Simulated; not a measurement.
Relaxed bulk CdAu, space group Pmma (No. 51):

```
Cd Au
1.0
     4.80935    0.00000    0.00000
     0.00000    3.27714    0.00000
     0.00000    0.00000    4.93096
Cd Au
2 2
Direct
  0.25000 0.00000 0.29542
  0.75000 0.00000 0.70458
  0.25000 0.50000 0.80143
  0.75000 0.50000 0.19857
```

Miller indices refer to the conventional cell of Pmma (No. 51), a = 4.809 Å, b = 3.277 Å, c = 4.931 Å, α = 90.00°, β = 90.00°, γ = 90.00°.

The (100) slab of 6 planes, 12.0 Å thick with 15 Å of vacuum as cut; outer planes CdAu (top) and CdAu (bottom).

These are results of DFT PBE, scalar-relativistic, plane waves, PAW, not measurements. Settings: cutoff 420 eV, Γ-centred mesh 11×7×1 on the computed 12-atom cell, Gaussian smearing of 0.10 eV; no spin polarisation. A dipole correction removes the field between periodic images along c.

Results for the relaxed slab:

```yaml
Surface_energy_mean_of_both_faces: 0.63 J/m²
Work_function: 4.52 eV
```

Relaxation lowers the energy by 0.022 J/m² a face; the largest move is 0.170 Å.

```json
{"plane (bottom to top)": "1", "atoms": "CdAu", "spacing to next, bulk (Å)": "2.405", "relaxed (Å)": "2.455", "change (%)": "+2.1", "rumpling (Å)": "0.198"}
{"plane (bottom to top)": "2", "atoms": "CdAu", "spacing to next, bulk (Å)": "2.405", "relaxed (Å)": "2.429", "change (%)": "+1.0", "rumpling (Å)": "0.087"}
{"plane (bottom to top)": "3", "atoms": "CdAu", "spacing to next, bulk (Å)": "2.405", "relaxed (Å)": "2.398", "change (%)": "-0.3", "rumpling (Å)": "0.078"}
{"plane (bottom to top)": "4", "atoms": "CdAu", "spacing to next, bulk (Å)": "2.405", "relaxed (Å)": "2.429", "change (%)": "+1.0", "rumpling (Å)": "0.078"}
{"plane (bottom to top)": "5", "atoms": "CdAu", "spacing to next, bulk (Å)": "2.405", "relaxed (Å)": "2.455", "change (%)": "+2.1", "rumpling (Å)": "0.087"}
{"plane (bottom to top)": "6", "atoms": "CdAu", "spacing to next, bulk (Å)": "", "relaxed (Å)": "", "change (%)": "", "rumpling (Å)": "0.198"}
```

Slabs this thin can still miss converged surface energies by a few hundredths of a J/m² and work functions by about a tenth of an eV.

Spin-orbit coupling is left out, which matters for the bands of heavy elements.

Worked out: the slab's 12 atoms lie 1.272 eV above the same atoms in the bulk. Shared over two faces of 16.16 Å² this is 39.4 meV/Å², and 1 eV/Å² is 16.02 J/m², which gives 0.63 J/m². The top plane, flat in the bulk, buckles with Cd 0.20 Å above Au.

The surface cost comes almost entirely from the bonds cut: relaxation recovers only 0.022 J/m² a face against a final 0.63 J/m², even though the outer planes buckle clearly. The +2.1 % expansion of the outermost spacing, where many simple metal surfaces contract, is not a rigid outward shift of the plane. It is carried by Cd, while Au stays close to its bulk height or sinks slightly. This fits the weaker cohesion and larger size of Cd, whose closed d shell adds little to bonding, whereas Au keeps its coordination to the layer below through its s and d states. Since Au is the more electronegative partner, outward Cd probably carries a surface dipole that lowers the work function, which lies between those familiar for the two elements.

The spacing changes fade inward, but the buckling hardly falls from the second plane to the third, so the slab has no truly bulk-like centre. The preference of Cd for the outer position within a mixed plane does not by itself establish Cd segregation.

Wall time of the runs, where recorded: PBE single point (2 runs, 4 to 12 atoms), 4 to 65 s each; PBE cell relaxation (4 atoms), 2.1 min; PBE relaxation (12 atoms), 5.2 min. They ran on 4 threads of Arm Neoverse V1. Launch command: `dft run input.yaml --threads 4 --pin off --max-ram 10240MiB --backend cpu --events-out ev --progress --plain --runs-dir out`. This isn't a like-for-like benchmark. The hosts were shared, so the times are rough. The program was a development build.
